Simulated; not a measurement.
# CaIn: further runs on the relaxed cell

The task here is to estimate one member of a computed series from the others.

Method: DFT PBE, scalar-relativistic, plane waves, PAW.

1 further run of the same task is left out (set aside as unsound or not needed).

## The structure to begin with

It takes space group Pm-3m (No. 221, cubic). Conventional cell: a = 3.862 Å, b = 3.862 Å, c = 3.862 Å, α = 90.00°, β = 90.00°, γ = 90.00°. Ca (site symmetry m-3m) has 8 In at 3.34 Å as nearest neighbours. In (site symmetry m-3m) has 8 Ca at 3.34 Å as nearest neighbours.

As a file:

```cif
data_structure
_symmetry_space_group_name_H-M 'Pm-3m'
_symmetry_Int_Tables_number 221
_cell_length_a 3.8625
_cell_length_b 3.8625
_cell_length_c 3.8625
_cell_angle_alpha 90.000
_cell_angle_beta 90.000
_cell_angle_gamma 90.000
_cell_volume 57.62
loop_
_atom_site_label
_atom_site_type_symbol
_atom_site_symmetry_multiplicity
_atom_site_Wyckoff_symbol
_atom_site_fract_x
_atom_site_fract_y
_atom_site_fract_z
_atom_site_occupancy
Ca1 Ca 1 a 0.00000 0.00000 0.00000 1
In1 In 1 b 0.50000 0.50000 0.50000 1
```

It goes back to an entry of the Materials Project, which need not be the stable form.

It is the result of an earlier relaxation at this level (volume 28.81 Å³/atom; gap on the mesh: none (metal)).

The first run:

input.yaml reads:

```yaml
crystal:
  lattice:
    - [3.8624536071, 0.0, 0.0]
    - [0.0, 3.8624536071, 0.0]
    - [0.0, 0.0, 3.8624536071]
  atoms:
    - { symbol: Ca, position: [0.0, 0.0, 0.0] }
    - { symbol: In, position: [0.5, 0.5, 0.5] }
basis:
  ecutwfc: 420
kpoints:
  mp_grid: { grid: [12, 12, 12] }
  band_path:
    path:
      - [[0.0, 0.0, 0.0], [0.0, 0.5, 0.0], [0.5, 0.5, 0.0], [0.0, 0.0, 0.0], [0.5, 0.5, 0.5], [0.0, 0.5, 0.0]]
      - [[0.5, 0.5, 0.5], [0.5, 0.5, 0.0]]
    npoints: 14
hamiltonian:
  xc: pbe
scf:
  occupations: { method: gaussian, width: 0.1 }
output:
  forces: true
  stress: true
  eigenvalues: true
  populations: true
  dos: { projected: true, de: 0.02, nscf_kmesh: { grid: [18, 18, 18] } }
  bader: true
```

Among the steps run: Bands, states and charges; Back to the database's cell; Volume × 0.97; Volume × 1.03; Volume × 0.94; Point at V/V0 = 1.06; Volume × 0.91; Point at V/V0 = 1.10; Volume × 0.88.

One table of the session follows, with a row left open; its other results are not shown here.

It belongs to the step «Equation of state». 

```
volume (Å³/atom)  energy above the lowest point (meV/atom)  pressure (GPa)
          25.354                                      55.9            5.82
          26.218                                         ?               ?
          27.082                                      12.4            2.44
          27.947                                       2.9            1.12
          28.811                                       0.0            0.00
          29.675                                       2.7           -0.95
          30.540                                      10.1           -1.76
          31.692                                      26.2           -2.63
```

Q: Estimate the row for volume (Å³/atom) = 26.218 from the others.

Worked estimate for «energy above the lowest point (meV/atom)». A straight line through the neighbours (25.354, 55.9) and (27.082, 12.4) gives 55.9 + (12.4 − 55.9) × (26.218 − 25.354) / (27.082 − 25.354) = 34.1; a parabola fitted to 3 rows on both sides gives 30.1.

**Answer.** energy above the lowest point (meV/atom): 29.6; pressure (GPa): 4.00. In «energy above the lowest point (meV/atom)» the line misses by +4.5 and the parabola by +0.5.

Caveats from the session: The projections leave out shells that the potentials don't hold, such as empty d states.

Wall-clock times with 2 atoms in the input, where recorded: PBE single point (9 runs), 2.7 to 15 s each on one thread (processor not recorded); PBE cell relaxation, 11 s on 2 threads of Arm Neoverse V1. Each time covers all that its run computed. Some hosts were shared, so the times are rough. The program was a development build.
